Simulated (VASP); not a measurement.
**LaP under changes of volume**

One of the cells (27.911 Å³/atom); the others are scaled copies at fixed shape and fractional positions:

```
La P
1.0
     0.00000    3.03337    3.03337
     3.03337    0.00000    3.03337
     3.03337    3.03337    0.00000
La P
1 1
Direct
  0.00000 0.00000 0.00000
  0.50000 0.50000 0.50000
```

* Program: VASP 6.6.1
* Functional: r2SCAN
* Potentials or basis: VASP PAW PBE potentials, release 64 (La, P)
* Cutoff: 520 eV
* k mesh: 8 × 8 × 8
* Occupations: fermi-dirac, width 0.05 eV
* Spin: no spin polarisation

```tsv
volume (Å³/atom)	energy over the lowest point (meV/atom)	pressure (GPa)
26.795	11.53	3.3
27.353	?	?
27.911	0.00	0.0
28.469	2.48	-1.4
29.027	9.78	-2.8
```

Q: What does the run at 27.353 Å³/atom give?

A: Energy over the lowest point 2.83 meV/atom; pressure 1.6 GPa.

Worked out: A Birch-Murnaghan fit of order 2 (a polynomial in V^(-2/3)) to the other rows has its minimum at 27.92 Å³/atom with B0 = V·E''(V) = 76 GPa. It gives 2.83 meV/atom at 27.353 Å³/atom, against the run's 2.83, and -dE/dV = 1.6 GPa, against 1.6.

Energies are extrapolated to zero smearing.

Caveats: the PAW data sets were made with another functional, which shifts forces and pressure a little.

Timing: 5 timed runs behind this (r2SCAN equation of state; inputs of 2 atoms) took 76 s to 2.5 min of wall time each (median 98 s), on one MPI rank of Intel Xeon Platinum 8259CL (Skylake/Cascade Lake). Launch command: `mpirun -np 1 vasp_std > vasp.out`. The hosts were shared with other jobs.
